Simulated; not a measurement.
# NbPd3: equation of state, part 2 of 2

Aim: scale the cell of NbPd3 up and down at fixed shape and fractional positions, and get the equilibrium volume and bulk modulus with LAPW, PAW and all-electron datasets made for the crystal.

DFT LDA; a database cell (COD). «Crystal datasets» are all-electron PAW datasets made for this crystal. The steps go on from the part before.

## Step 9: Volume × 1.01, PAW

Input file input.yaml:

```yaml
crystal:
  lattice:
    - [-1.9414286186, 1.9414286186, 3.9932226885]
    - [1.9414286186, -1.9414286186, 3.9932226885]
    - [1.9414286186, 1.9414286186, -3.9932226885]
  atoms:
    - { symbol: Nb, position: [0.0, 0.0, 0.0] }
    - { symbol: Pd, position: [0.75, 0.25, 0.5] }
    - { symbol: Pd, position: [0.25, 0.75, 0.5] }
    - { symbol: Pd, position: [0.5, 0.5, 0.0] }
kpoints:
  mp_grid: { grid: [15, 15, 15] }
scf:
  occupations: { method: fermi_dirac, width: 0.03 }
hamiltonian:
  xc: lda
  pseudopotentials: { kind: paw }
output:
  forces: true
  stress: true
  eigenvalues: true
  efg: { contact_densities: true }
```

The run is started by

```sh
$ dft run input.yaml --threads 1 --pin off --max-ram 4096MiB --backend cpu --events-out ev --progress --plain --runs-dir out
```

Output, shortened:

```text
Nb, Pd: output.efg is read without spin–orbit coupling, which moves field gradients at and beside such atoms by some per cent and up to a factor of two; PAW files take it under magnetization.noncollinear and magnetization.spin_orbit
[...]
Pseudopotentials: kind: paw
Pseudopotential: Nb, paw, valence charge 13, recommended cutoff 420 eV (normal)
Pseudopotential: Pd, paw, valence charge 18, recommended cutoff 420 eV (normal)
Functional definition: SPW92
[...]
Crystal: 4 atoms, lattice volume = 60.204 Å³
Basis set: ecut = 420 eV, 1185 PW (Γ)
Bands: 41, of which v1, the nominal top of the filled ones, is band 34 counted from 1 (33 counted from 0)
Symmetry: 16 space group operations
Space group: I4/mmm (ITA 139), of the structure as read, at distance tolerance 3.9e-5 Å
k-points: 288 of 3375
[...]
--- Stress (GPa, compression-positive) ---
       -6.512857       0.000000       0.000000
        0.000000      -6.512857       0.000000
        0.000000       0.000000      -6.725088
  P = ⅓ Tr σ = -6.5836 GPa (-65.836 kbar)
--- PAW observables at the nuclei: V_zz in 10²¹ V/m², potentials from the cell's mean, atoms counted from 1 ---
  atom   1  Nb V_zz =    -2.157456   η = 0.0000   by run symmetry: allowed
            electrostatic potential = -6146.139115 V   contact ρ = 538588.448471 e/Å³
  atom   2  Pd V_zz =    +1.559548   η = 0.0000   by run symmetry: allowed
            electrostatic potential = -7256.073806 V   contact ρ = 862116.325002 e/Å³
  atom   3  Pd V_zz =    +1.559548   η = 0.0000   by run symmetry: allowed
            electrostatic potential = -7256.073806 V   contact ρ = 862116.325002 e/Å³
  atom   4  Pd V_zz =   -11.389754   η = 0.0000   by run symmetry: allowed
            electrostatic potential = -7256.133612 V   contact ρ = 862123.171041 e/Å³
--- Band table (eV; the first three rows and the last of 288) ---
[...]
```

Run time: 31 s. Hardware: 1 thread of Arm Neoverse V1, shared host; peak memory 0.73 GiB.

Result: pressure -6.58 GPa; no gap; Vzz Nb1 -2.16 (η = 0.00), Pd2 1.56 (η = 0.00), Pd4 -11.39 (η = 0.00) (10²¹ V/m²).

## Step 10: Volume × 1.01, crystal datasets

input.yaml: that of step 9 with these lines changed.

```diff
@@ -16,3 +16,3 @@
   xc: lda
-  pseudopotentials: { kind: paw }
+  pseudopotentials: { kind: all_electron, datasets: crystal }
 output:
```

The run is started by

```sh
$ dft run input.yaml --threads 1 --pin off --max-ram 4096MiB --backend cpu --events-out ev --progress --plain --runs-dir out
```

Output, shortened:

```text
[...]
Nb, Pd: output.efg is read without spin–orbit coupling, which moves field gradients at and beside such atoms by some per cent and up to a factor of two; PAW files take it under magnetization.noncollinear and magnetization.spin_orbit
[...]
Pseudopotentials: kind: all_electron
Pseudopotential: Nb, paw, valence charge 13, recommended cutoff 260 eV (normal), Koelling and Harmon's equation, gaussian nucleus
Pseudopotential: Pd, paw, valence charge 18, recommended cutoff 260 eV (normal), Koelling and Harmon's equation, gaussian nucleus
Functional definition: SPW92
[...]
Crystal: 4 atoms, lattice volume = 60.204 Å³
Basis set: ecut = 260 eV, 583 PW (Γ)
Bands: 41, of which v1, the nominal top of the filled ones, is band 34 counted from 1 (33 counted from 0)
Symmetry: 16 space group operations
Space group: I4/mmm (ITA 139), of the structure as read, at distance tolerance 3.9e-5 Å
[...]
--- Stress (GPa, compression-positive) ---
       -6.514071      -0.000000       0.000000
       -0.000000      -6.514071       0.000000
        0.000000       0.000000      -6.721795
  P = ⅓ Tr σ = -6.5833 GPa (-65.833 kbar)
--- PAW observables at the nuclei: V_zz in 10²¹ V/m², potentials from the cell's mean, atoms counted from 1 ---
  atom   1  Nb V_zz =    -2.208501   η = 0.0000   by run symmetry: allowed
            electrostatic potential = -6142.127405 V   contact ρ = 538637.463614 e/Å³
  atom   2  Pd V_zz =    +1.534376   η = 0.0000   by run symmetry: allowed
            electrostatic potential = -7252.037965 V   contact ρ = 862106.790663 e/Å³
  atom   3  Pd V_zz =    +1.534376   η = 0.0000   by run symmetry: allowed
            electrostatic potential = -7252.037965 V   contact ρ = 862106.790663 e/Å³
  atom   4  Pd V_zz =   -11.435254   η = -0.0000   by run symmetry: allowed
            electrostatic potential = -7252.086846 V   contact ρ = 862113.723934 e/Å³
--- Band table (eV; the first three rows and the last of 288) ---
[...]
```

It took 3.1 min on 1 thread of Arm Neoverse V1, shared host; peak memory 2.2 GiB.

This run gives: pressure -6.58 GPa; no gap; Vzz Nb1 -2.21 (η = 0.00), Pd2 1.53 (η = 0.00), Pd4 -11.44 (η = 0.00) (10²¹ V/m²).

## Step 11: Volume × 1.04, LAPW

Input file input.yaml:

```yaml
crystal:
  lattice:
    - [-1.9604634464, 1.9604634464, 4.0323744272]
    - [1.9604634464, -1.9604634464, 4.0323744272]
    - [1.9604634464, 1.9604634464, -4.0323744272]
  atoms:
    - { symbol: Nb, position: [0.0, 0.0, 0.0] }
    - { symbol: Pd, position: [0.75, 0.25, 0.5] }
    - { symbol: Pd, position: [0.25, 0.75, 0.5] }
    - { symbol: Pd, position: [0.5, 0.5, 0.0] }
kpoints:
  mp_grid: { grid: [15, 15, 15] }
  band_path:
    path:
      - [0.0, 0.0, 0.0]
      - [0.0, 0.0, 0.5]
      - [0.25, 0.25, 0.25]
      - [0.0, 0.5, 0.0]
      - [0.0, 0.0, 0.0]
      - [0.5, 0.5, -0.5]
      - [0.309092968, 0.690907032, -0.309092968]
      - [-0.309092968, 0.309092968, 0.309092968]
      - [0.0, 0.0, 0.0]
    npoints: 5
scf:
  occupations: { method: fermi_dirac, width: 0.03 }
hamiltonian:
  xc: lda
  pseudopotentials: { kind: all_electron, lapw: { basis_error: 0.0005 } }
output:
  forces: true
  stress: true
  eigenvalues: true
```

The run is started by

```sh
$ dft run input.yaml --threads 1 --pin off --max-ram 4096MiB --backend cpu --events-out ev --progress --plain --runs-dir out
```

Output, shortened:

```text
LAPW: plane waves up to 8.591 Å⁻¹, error target 5.0e-4 eV per atom; small_component_spin mean_spin; Nb in spheres of 1.386 Å, 29 of its electrons in bands, Dirac shells []; Pd in spheres of 1.386 Å, 28 of its electrons in bands, Dirac shells []
[...]
Pseudopotentials: kind: all_electron
Pseudopotential: Nb, LAPW, valence charge 29, Koelling and Harmon's equation, gaussian nucleus
Pseudopotential: Pd, LAPW, valence charge 28, Koelling and Harmon's equation, gaussian nucleus
Functional definition: SPW92
[...]
Crystal: 4 atoms, lattice volume = 61.992 Å³
Basis set: ecut = 281.17052483990494 eV, 679 PW (Γ), FFT grids on a1+a3, a2+a3, a3, exchange–correlation at level 2
Bands: 68, of which v1, the nominal top of the filled ones, is band 57 counted from 1 (56 counted from 0)
Symmetry: 16 space group operations
[...]
SCF iter  12: F=-515373.654366 eV  HF=-515373.654366 eV  |F-HF|=1.15e-7  |Δ(HF+E_count)|=   1.90e-7  Δρ=8.50e-6  dr2=8.67e-8  ethr=3.06e-10  ⟨swp⟩=2.0  Hψ=56949  notcnv=0
[...]
NSCF: frozen V_eff on 41 k-points
SCF converged after 12 iterations
Free energy (F): -515373.654366 eV
[...]
E sigma→0 (E₀):  -515373.651347 eV
Entropy (-TS):   -0.006038 eV (-1.510 meV/atom)
Fermi energy:    21.503466 eV
[...]
--- Forces (eV/Å), atoms counted from 1 ---
  atom   1  Nb    -0.00000000     0.00000000     0.00000000
  atom   2  Pd     0.00000000    -0.00000000    -0.00000000
  atom   3  Pd     0.00000000     0.00000000     0.00000000
  atom   4  Pd     0.00000000    -0.00000000     0.00000000
[...]
--- Stress (GPa, compression-positive) ---
      -12.309502       0.000000      -0.000000
        0.000000     -12.309502      -0.000000
       -0.000000      -0.000000     -12.458035
  P = ⅓ Tr σ = -12.3590 GPa (-123.590 kbar)
--- Band table (eV; the first three rows and the last of 288) ---
[...]
```

Wall time 8.6 min (1 thread of Arm Neoverse V1, shared host); peak memory 2.8 GiB.

Read from it: pressure -12.36 GPa; no gap.

## Step 12: Volume × 1.04, PAW

Input file input.yaml:

```yaml
crystal:
  lattice:
    - [-1.9604634464, 1.9604634464, 4.0323744272]
    - [1.9604634464, -1.9604634464, 4.0323744272]
    - [1.9604634464, 1.9604634464, -4.0323744272]
  atoms:
    - { symbol: Nb, position: [0.0, 0.0, 0.0] }
    - { symbol: Pd, position: [0.75, 0.25, 0.5] }
    - { symbol: Pd, position: [0.25, 0.75, 0.5] }
    - { symbol: Pd, position: [0.5, 0.5, 0.0] }
kpoints:
  mp_grid: { grid: [15, 15, 15] }
scf:
  occupations: { method: fermi_dirac, width: 0.03 }
hamiltonian:
  xc: lda
  pseudopotentials: { kind: paw }
output:
  forces: true
  stress: true
  eigenvalues: true
  efg: { contact_densities: true }
```

The run is started by

```sh
$ dft run input.yaml --threads 1 --pin off --max-ram 4096MiB --backend cpu --events-out ev --progress --plain --runs-dir out
```

Output, shortened:

```text
Nb, Pd: output.efg is read without spin–orbit coupling, which moves field gradients at and beside such atoms by some per cent and up to a factor of two; PAW files take it under magnetization.noncollinear and magnetization.spin_orbit
[...]
Pseudopotentials: kind: paw
Pseudopotential: Nb, paw, valence charge 13, recommended cutoff 420 eV (normal)
Pseudopotential: Pd, paw, valence charge 18, recommended cutoff 420 eV (normal)
Functional definition: SPW92
[...]
Crystal: 4 atoms, lattice volume = 61.992 Å³
Basis set: ecut = 420 eV, 1217 PW (Γ)
Bands: 41, of which v1, the nominal top of the filled ones, is band 34 counted from 1 (33 counted from 0)
Symmetry: 16 space group operations
Space group: I4/mmm (ITA 139), of the structure as read, at distance tolerance 4.0e-5 Å
k-points: 288 of 3375
[...]
--- Stress (GPa, compression-positive) ---
      -12.299691       0.000000      -0.000000
        0.000000     -12.299691       0.000000
       -0.000000       0.000000     -12.453010
  P = ⅓ Tr σ = -12.3508 GPa (-123.508 kbar)
--- PAW observables at the nuclei: V_zz in 10²¹ V/m², potentials from the cell's mean, atoms counted from 1 ---
  atom   1  Nb V_zz =    -2.063976   η = 0.0000   by run symmetry: allowed
            electrostatic potential = -6145.222317 V   contact ρ = 538587.395469 e/Å³
  atom   2  Pd V_zz =    +1.484947   η = 0.0000   by run symmetry: allowed
            electrostatic potential = -7255.312495 V   contact ρ = 862113.452012 e/Å³
  atom   3  Pd V_zz =    +1.484947   η = 0.0000   by run symmetry: allowed
            electrostatic potential = -7255.312495 V   contact ρ = 862113.452012 e/Å³
  atom   4  Pd V_zz =   -11.062790   η = 0.0000   by run symmetry: allowed
            electrostatic potential = -7255.374077 V   contact ρ = 862120.155032 e/Å³
--- Band table (eV; the first three rows and the last of 288) ---
[...]
```

Wall time 32 s (1 thread of Arm Neoverse V1, shared host); peak memory 0.74 GiB.

In short: pressure -12.35 GPa; no gap; Vzz Nb1 -2.06 (η = 0.00), Pd2 1.48 (η = 0.00), Pd4 -11.06 (η = 0.00) (10²¹ V/m²).

## Step 13: Volume × 1.04, crystal datasets

input.yaml: that of step 12 with these lines changed.

```diff
@@ -16,3 +16,3 @@
   xc: lda
-  pseudopotentials: { kind: paw }
+  pseudopotentials: { kind: all_electron, datasets: crystal }
 output:
```

The run is started by

```sh
$ dft run input.yaml --threads 1 --pin off --max-ram 4096MiB --backend cpu --events-out ev --progress --plain --runs-dir out
```

Output, shortened:

```text
[...]
Nb, Pd: output.efg is read without spin–orbit coupling, which moves field gradients at and beside such atoms by some per cent and up to a factor of two; PAW files take it under magnetization.noncollinear and magnetization.spin_orbit
[...]
Pseudopotentials: kind: all_electron
Pseudopotential: Nb, paw, valence charge 13, recommended cutoff 260 eV (normal), Koelling and Harmon's equation, gaussian nucleus
Pseudopotential: Pd, paw, valence charge 18, recommended cutoff 260 eV (normal), Koelling and Harmon's equation, gaussian nucleus
Functional definition: SPW92
[...]
Crystal: 4 atoms, lattice volume = 61.992 Å³
Basis set: ecut = 260 eV, 591 PW (Γ)
Bands: 41, of which v1, the nominal top of the filled ones, is band 34 counted from 1 (33 counted from 0)
Symmetry: 16 space group operations
Space group: I4/mmm (ITA 139), of the structure as read, at distance tolerance 4.0e-5 Å
[...]
--- Stress (GPa, compression-positive) ---
      -12.311515       0.000000      -0.000000
        0.000000     -12.311515       0.000000
       -0.000000       0.000000     -12.459970
  P = ⅓ Tr σ = -12.3610 GPa (-123.610 kbar)
--- PAW observables at the nuclei: V_zz in 10²¹ V/m², potentials from the cell's mean, atoms counted from 1 ---
  atom   1  Nb V_zz =    -2.108527   η = 0.0000   by run symmetry: allowed
            electrostatic potential = -6141.221683 V   contact ρ = 538636.433956 e/Å³
  atom   2  Pd V_zz =    +1.469128   η = 0.0000   by run symmetry: allowed
            electrostatic potential = -7251.282441 V   contact ρ = 862103.960831 e/Å³
  atom   3  Pd V_zz =    +1.469128   η = 0.0000   by run symmetry: allowed
            electrostatic potential = -7251.282441 V   contact ρ = 862103.960831 e/Å³
  atom   4  Pd V_zz =   -11.112020   η = 0.0000   by run symmetry: allowed
            electrostatic potential = -7251.333900 V   contact ρ = 862110.733588 e/Å³
--- Band table (eV; the first three rows and the last of 288) ---
[...]
```

It took 3 min on 1 thread of Arm Neoverse V1, shared host; peak memory 2.1 GiB.

Result: pressure -12.36 GPa; no gap; Vzz Nb1 -2.11 (η = 0.00), Pd2 1.47 (η = 0.00), Pd4 -11.11 (η = 0.00) (10²¹ V/m²).

## Step 14: All volumes together

| method | volume (Å³/atom) | F above the lowest (meV/atom) | pressure (GPa) | Vzz Nb1 (10²¹ V/m²) | Vzz Pd2 (10²¹ V/m²) | Vzz Pd4 (10²¹ V/m²) |
| --- | --- | --- | --- | --- | --- | --- |
| LAPW | 14.008 | 21.8 | 11.81 | – | – | – |
| LAPW | 14.604 | 0.0 | 0.36 | – | – | – |
| LAPW | 15.051 | 9.0 | -6.58 | – | – | – |
| LAPW | 15.498 | 35.7 | -12.36 | – | – | – |
| PAW | 14.008 | 21.7 | 11.78 | -2.41 | 1.77 | -12.28 |
| PAW | 14.604 | 0.0 | 0.35 | -2.26 | 1.64 | -11.75 |
| PAW | 15.051 | 9.0 | -6.58 | -2.16 | 1.56 | -11.39 |
| PAW | 15.498 | 35.7 | -12.35 | -2.06 | 1.48 | -11.06 |
| crystal datasets | 14.008 | – | 11.81 | -2.47 | 1.73 | -12.31 |
| crystal datasets | 14.604 | – | 0.36 | -2.31 | 1.61 | -11.79 |
| crystal datasets | 15.051 | – | -6.58 | -2.21 | 1.53 | -11.44 |
| crystal datasets | 15.498 | – | -12.36 | -2.11 | 1.47 | -11.11 |

## Step 15: Results

What follows sums up all 2 parts.

```
                                  quantity           value
                 equilibrium volume (LAPW)  14.625 Å³/atom
                       bulk modulus (LAPW)         246 GPa
            its pressure derivative (LAPW)             5.0
                  equilibrium volume (PAW)  14.624 Å³/atom
                        bulk modulus (PAW)         246 GPa
             its pressure derivative (PAW)             5.0
     equilibrium volume (crystal datasets)  14.625 Å³/atom
           bulk modulus (crystal datasets)         246 GPa
its pressure derivative (crystal datasets)             5.0
```

In words: By LAPW, the pressure vanishes at 14.63 Å³/atom (-1.9 % from the starting cell) and the bulk modulus there is 246 GPa (Birch-Murnaghan, third order). Shape and positions are held, so a fully relaxed modulus can be lower. PAW's volume lies less than 0.01 % and its modulus -0.2 % from LAPW's. No thermal or zero-point expansion is included.
